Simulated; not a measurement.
## Computed properties of YIn$_{3}$

```xyz
4
Lattice="4.6000 0.0000 0.0000 0.0000 4.6000 0.0000 0.0000 0.0000 4.6000" Properties=species:S:1:pos:R:3 pbc="T T T"
Y     0.0000    0.0000    0.0000
In    0.0000    2.3000    2.3000
In    2.3000    0.0000    2.3000
In    2.3000    2.3000    0.0000
```

Atom numbers follow the list: Y1, In2, In3, In4.

The cell is COD entry 1539399, as deposited and not checked against the literature; nothing was relaxed.

No spin–orbit coupling, which matters for the heavy atoms here.

All numbers are computed: DFT, PBE, all-electron LAPW, scalar-relativistic; DFT, PBE, PAW with the program's default frozen-core files, scalar-relativistic.

For LAPW: a Γ-centred 8×8×8 k mesh, Fermi–Dirac smearing of 0.08 eV, basis error target 1 meV/atom, no spin polarisation. PAW takes a cutoff of 420 eV at this cell. The runs share mesh, smearing and spin set-up. Values come from LAPW unless marked.

```json
{"Löwdin charges (with 0.04 e of the cell spilling out of the atomic basis, so their sizes and signs hang on that basis)": "Y1 0.36, In2 -0.11 e", "Volume per atom": "24.33 Å³"}
```

Task: Bader charges (from the PAW run): what does the calculation give?

Result: Y1 +1.34, In2 -0.45 e.

Task: Give the computed value. Pressure at this cell.

Result: 2.09 GPa.

Task: Predict this quantity. Band gap.

Result: none: bands cross the Fermi level, a metal.

Task: Give the computed value. Density of states at the Fermi level (0.2 eV bin).

Result: 1.67 states/eV per cell.

Cost: of two timed runs behind this (inputs of 4 atoms), the shorter took 20 s of wall time and the longer 54 s, on one thread of Arm Neoverse V2. Launch command: `dft run input.yaml --threads 1 --pin off --max-ram 4096MiB --backend cpu --events-out ev --progress --plain --runs-dir out`. The hosts were shared, so the times are rough. The program was a development build.
